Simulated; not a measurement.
# GeAs: bonding charge in real space, part 2 of 2

Aim: see in GeAs how the density differs from that of free atoms, which states sit where, where a hole goes, how compression changes the bonding charge, how the functional moves the density and where an added electron goes. The geometry is as listed and is not relaxed.

DFT PBEsol, scalar-relativistic, plane waves, PAW. The steps go on from the part before.

### Step 7. The same cell with r2SCAN

Input file input.yaml:

```yaml
crystal:
  lattice:
    - [-1.8575, 1.8575, 2.916]
    - [1.8575, -1.8575, 2.916]
    - [1.8575, 1.8575, -2.916]
  atoms:
    - { symbol: Ge, position: [0.0, 0.0, 0.0] }
    - { symbol: As, position: [0.414, 0.414, 0.0] }
basis:
  ecutwfc: 500
  fft_grid_basis: typed
kpoints:
  mp_grid: { grid: [12, 12, 12] }
hamiltonian:
  xc: r2scan
scf:
  occupations: { method: gaussian, width: 0.05 }
output:
  forces: true
  stress: true
  eigenvalues: true
  bader: true
  write_density: true
  volumetric_format: npy
```

Run with:

```bash
$ dft run input.yaml --threads 1 --pin off --max-ram 2560MiB --backend cpu --events-out ev --progress --plain --runs-dir out
```

What it wrote, shortened:

```text
Warning: RAYON_NUM_THREADS=1 ignored (pool sized by the plan → 1); use --threads N
[...]
Pseudopotentials: kind: paw
Pseudopotential: Ge, paw, valence charge 14, recommended cutoff 500 eV (meta_gga), Ge.paw
Pseudopotential: As, paw, valence charge 15, recommended cutoff 500 eV (meta_gga), As.paw
Functional definition: r2SCAN
[...]
Crystal: 2 atoms, lattice volume = 40.244 Å³
Basis set: ecut = 500 eV, 1023 PW (Γ), exchange–correlation on 120×120×120 points (64 copies of the dense FFT grid, shifted against one another)
Bands: 19, of which v1, the nominal top of the filled ones, is band 15 counted from 1 (14 counted from 0)
Symmetry: 8 space group operations
Space group: I4mm (ITA 107), of the structure as read, at distance tolerance 3.4e-5 Å
k-points: 163 of 1728 (time reversal used)
[...]
SCF converged after 7 iterations
Free energy (F): -9167.287512 eV
[...]
E sigma→0 (E₀):  -9167.287030 eV
Entropy (-TS):   -0.000964 eV (-0.482 meV/atom)
Fermi energy:    10.565341 eV
[...]
--- Forces (eV/Å), atoms counted from 1 ---
  atom   1  Ge    -0.00000000     0.00000000    -0.51598052
  atom   2  As     0.00000000     0.00000000     0.51602599
[...]
--- Stress (GPa, compression-positive) ---
       -1.327921       0.000000      -0.000000
        0.000000      -1.327921      -0.000000
       -0.000000       0.000000       6.081163
  P = ⅓ Tr σ = 1.1418 GPa (11.418 kbar)
--- Band table (eV; the first three rows and the last of 163) ---
  k-point 0: bands = ["-25.9411", "-25.9344", "-25.9244", "-25.9163", "-25.9163", "-14.8842", "-14.8776", "-14.8744", "-14.8560", "-14.8560", "-4.1953", "8.1276", "9.4013", "9.4013", "9.4366", "14.6925", "15.0759", "15.0759", "17.0288"]
[...]
--- Bader charges: 2 sites ---
  site symbol  charge [e]  shift [e]
     0     Ge      0.4172     0.0001
     1     As     -0.4172     0.0001
  estimated error of the sums over rays = 3.3e-4 e
```

Run time: 46 s. Hardware: 1 thread of Arm Neoverse V1, shared host; peak memory 0.55 GiB.

Density with r2SCAN less that of the base run, valid outside the PAW spheres.

The difference in a lattice plane of the grid's cell (edges 3.92 and 3.92 Å, at 0.000 of the third edge), which holds Ge and As.

Ten even steps from '0' (-9.40 × 10⁻³ e/Å³) to '9' (110.11 × 10⁻³ e/Å³):
```
652000000000000000000014
110000000000000000000001
000000000000000000000000
000001111000000000000000
001111111110000000000000
011111111111100000000000
011111111111110000000000
001111111000011100000000
001111000000000110000000
000100000110000111000000
000100001222100111100000
001110001232100111100000
001111001121100111110000
001111100000001111110000
001112110000001111110000
000112211000011111110000
000011111110011111100000
210001111111111111100001
641000011100000111000025
973000000000000000000037
```
Columns run along the first of these edges and rows up along the second, over one cell in 24 and 20 even steps from the bottom left corner. Atoms in the plane (fractional): Ge at (0.00, 0.00), As at (0.41, 0.41).

What differs between the two levels of theory?

- r2SCAN has more density 1.1 Å from an As nucleus (up to 0.02 e/Å³) and less at the edge of the Ge core regions (by 0.009 e/Å³).
- Bader charges are Ge +0.36 and As −0.36 e with PBEsol and Ge +0.42 and As −0.42 e with r2SCAN.

### Step 8. Adding 0.25 electron a cell

A uniform background keeps the cell neutral, and the atoms stay fixed.

Input file input.yaml:

```yaml
crystal:
  lattice:
    - [-1.8575, 1.8575, 2.916]
    - [1.8575, -1.8575, 2.916]
    - [1.8575, 1.8575, -2.916]
  atoms:
    - { symbol: Ge, position: [0.0, 0.0, 0.0] }
    - { symbol: As, position: [0.414, 0.414, 0.0] }
total_charge: -0.25
basis:
  ecutwfc: 500
  fft_grid_basis: typed
kpoints:
  mp_grid: { grid: [12, 12, 12] }
hamiltonian:
  xc: pbesol
scf:
  occupations: { method: gaussian, width: 0.05 }
output:
  forces: true
  stress: true
  eigenvalues: true
  bader: true
  write_density: true
  volumetric_format: npy
```

Run with:

```bash
$ dft run input.yaml --threads 1 --pin off --max-ram 2560MiB --backend cpu --events-out ev --progress --plain --runs-dir out
```

What it wrote, shortened:

```text
Warning: RAYON_NUM_THREADS=1 ignored (pool sized by the plan → 1); use --threads N
[...]
[... 4 set-up lines as earlier in the session ...]
[...]
Crystal: 2 atoms, lattice volume = 40.244 Å³
Basis set: ecut = 500 eV, 1023 PW (Γ), exchange–correlation on 60×60×60 points (8 copies of the dense FFT grid, shifted against one another)
Bands: 19, of which v1, the nominal top of the filled ones, is band 15 counted from 1 (14 counted from 0)
[... 2 set-up lines as earlier in the session ...]
k-points: 163 of 1728 (time reversal used)
[...]
SCF converged after 8 iterations
Free energy (F): -9063.777114 eV
[...]
E sigma→0 (E₀):  -9063.776688 eV
Entropy (-TS):   -0.000853 eV (-0.426 meV/atom)
Fermi energy:    10.890791 eV
[...]
--- Forces (eV/Å), atoms counted from 1 ---
  atom   1  Ge    -0.00000000    -0.00000000    -0.74247244
  atom   2  As     0.00000000     0.00000000     0.74247444
[...]
--- Stress (GPa, compression-positive) ---
       -0.925895       0.000000      -0.000000
        0.000000      -0.925895      -0.000000
       -0.000000       0.000000       2.781941
  P = ⅓ Tr σ = 0.3101 GPa (3.101 kbar)
--- Band table (eV; the first three rows and the last of 163) ---
  k-point 0: bands = ["-25.1093", "-25.1068", "-25.1010", "-25.0945", "-25.0945", "-14.0815", "-14.0786", "-14.0777", "-14.0648", "-14.0648", "-3.6127", "7.9603", "9.5248", "9.5266", "9.5266", "14.4426", "14.7413", "14.7413", "16.4293"]
[...]
--- Bader charges: 2 sites ---
  site symbol  charge [e]  shift [e]
     0     Ge      0.2366     0.0000
     1     As     -0.4866     0.0000
  estimated error of the sums over rays = 3.5e-4 e
```

Wall time 38 s (1 thread of Arm Neoverse V1, shared host); peak memory 0.45 GiB.

Change of density for each electron added.

Density after less before, for each carrier, in a lattice plane of the grid's cell (edges 3.92 and 3.92 Å, at 0.000 of the third edge), which holds Ge and As.

Ten even steps from '0' (-124.15 × 10⁻³ per Å³) to '9' (59.45 × 10⁻³ per Å³):
```
146898887777777788999863
678999888777777778999987
999999888777777778899999
999998888777777777889999
999888888887777777788899
888888888888887777778888
888888888898888877777777
778888899999998887777777
778889998888899888777777
778889987667889988777777
778889886545689988777777
778888876544689988877777
777788887656789988887777
877777777777899988888888
877777778889999888888888
887777778889998888889998
887777777888888888899998
777777777888888888999987
457787777777777788999864
036888887777777788999841
```
Columns run along the first of these edges and rows up along the second, over one cell in 24 and 20 even steps from the bottom left corner. Atoms in the plane (fractional): Ge at (0.00, 0.00), As at (0.41, 0.41).

Describe the change of density.

- In space (atomic cells sized by Bader volumes, not orbital character) the change of density that the added electron brings, screening included, divides as As about 55 % and Ge about 45 %; this need not match the band edge's orbital character.
- Outside the cores it is densest at the edge of the Ge core regions.
- There is almost no counter-flow of charge.

### Step 9. Summary of results

The summary covers parts 1 to 2.

| quantity | value |
| --- | --- |
| gap on the mesh | none (metal) |
| pressure | -0.1 GPa |
| Bader charges | Ge +0.36, As -0.36 e |
| the states at the Fermi level | As 4p (45 %), Ge 4p (35 %) and Ge 4s (15 %) |
| at 90 % volume | 10.5 GPa, gap none (metal), Bader Ge +0.39, As -0.39 e |
| with r2SCAN | gap none (metal), 1.1 GPa, 46 s against 39 s |

As–Ge (2.41 Å): Δρ is +0.14 e/Å³ at the midpoint, where it peaks: a build-up of bond charge, the mark of a shared pair. As–Ge (2.67 Å): Δρ is +0.07 e/Å³ at the midpoint. In space (atomic cells sized by Bader volumes, not orbital character) the change of density that the hole brings, screening included, divides as As about 55 % and Ge about 45 %; this need not match the band edge's orbital character. As–Ge goes from 2.41 to 2.33 Å with the volume, and the deformation density at its midpoint from +0.14 to +0.16 e/Å³. r2SCAN has more density 1.1 Å from an As nucleus (up to 0.02 e/Å³) and less at the edge of the Ge core regions (by 0.009 e/Å³). In space (atomic cells sized by Bader volumes, not orbital character) the change of density that the added electron brings, screening included, divides as As about 55 % and Ge about 45 %; this need not match the band edge's orbital character.
